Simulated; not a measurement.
A 6-atom cell of CaC2 (Immm) from a materials database, relaxed with r2SCAN, was run under altered settings. All numbers are computed, without spin polarisation but where a row says otherwise.

```yaml
crystal:
  lattice:
    - [4.87030, 0.00000, 0.00000]
    - [0.00000, 5.32994, 0.00000]
    - [0.00000, 0.00000, 3.77916]
  atoms:
    - { symbol: Ca, position: [0.00000, 0.00000, 0.00000] }
    - { symbol: Ca, position: [0.50000, 0.50000, 0.50000] }
    - { symbol: C, position: [0.87181, 0.50000, 0.00000] }
    - { symbol: C, position: [0.62819, 0.00000, 0.50000] }
    - { symbol: C, position: [0.37181, 0.00000, 0.50000] }
    - { symbol: C, position: [0.12819, 0.50000, 0.00000] }
```

The base run's other keys:
```yaml
kpoints:
  mp_grid: { grid: [4, 4, 6] }
hamiltonian:
  xc: pbe
scf:
  occupations: { method: fixed }
  n_extra_bands: 5
```

It takes 6 iterations with 1921 plane waves at 420 eV and 36 k points, and leaves a mean stress of +1.35 GPa. The gap over this mesh is 2.390 eV. It ran on 4 threads of Intel(R) Xeon(R) Processor @ 2.50GHz (Skylake/Cascade Lake), with other jobs on the host.

Outcomes, with energy and stress as changes against the base:

| setting | outcome | ΔF (meV/atom) | Δ mean stress (GPa) | gap on the mesh (eV) | iterations | wall time |
| --- | --- | --- | --- | --- | --- | --- |
| scf.eigensolver.kind: dense | cut off | – | – | – | – | 66 s |
| accuracy: low | converged | 0.0 | 0.00 | 2.390 | 6 | 3.3 s |
| scf.mixing.preconditioner: resta | converged | 0.0 | 0.00 | 2.390 | 6 | 3 s |
| scf.convergence.dr2_threshold: 0.0001 | converged, warned | 0.0 | 0.0 | 2.390 | 6 | 3.3 s |
| scf.occupations: fermi_dirac 0.001 | converged | 0.0 | 0.00 | 2.390 | 6 | 3.3 s |
| scf.occupations: methfessel_paxton 0.001 | converged | 0.0 | 0.00 | 2.390 | 6 | 3.2 s |
| scf.n_extra_bands: 1 | converged | 0.0 | 0.00 | 2.390 | 6 | 2.9 s |
| scf.occupations: methfessel_paxton 0.2 | converged | 0.0 | 0.00 | 2.390 | 6 | 3.2 s |
| scf.occupations: cold 0.001 | converged | 0.0 | 0.00 | 2.390 | 6 | 3.1 s |
| scf.mixing.preconditioner: kerker | converged | 0.0 | 0.00 | 2.390 | 7 | 3 s |
| basis.ecutrho_ratio: 1 | converged, warned | -44 | +1.77 | 2.436 | 6 | 3.9 s |

A dash marks a value that wasn't obtained or can't be compared. «Cut off» means the job's short time limit, which needn't be the setting's fault. Stress is positive in compression. The base took 3.8 s.

- scf.eigensolver.kind: dense. It was cut off at its time limit, before the first iteration ended.
- scf.convergence.dr2_threshold: 0.0001. It converges in 6 iterations, as the base does. Even so loose a threshold leaves the results unchanged here, which can't be counted on. Warned: force scf threshold loose, stress scf threshold loose.
- basis.ecutrho_ratio: 1. The free energy moves by -44 meV an atom, the mean stress by +1.77 GPa and the gap on the mesh by +0.046 eV (to 2.436). A density grid this coarse aliases the density, so the change is an error. Warned: cutoff below recommended.

Within 1 meV an atom, 0.1 GPa and 0.005 eV of the base stay: accuracy: low; scf.mixing.preconditioner: resta; scf.convergence.dr2_threshold: 0.0001; scf.occupations: fermi_dirac 0.001; scf.occupations: methfessel_paxton 0.001; scf.n_extra_bands: 1; scf.occupations: methfessel_paxton 0.2; scf.occupations: cold 0.001; scf.mixing.preconditioner: kerker.
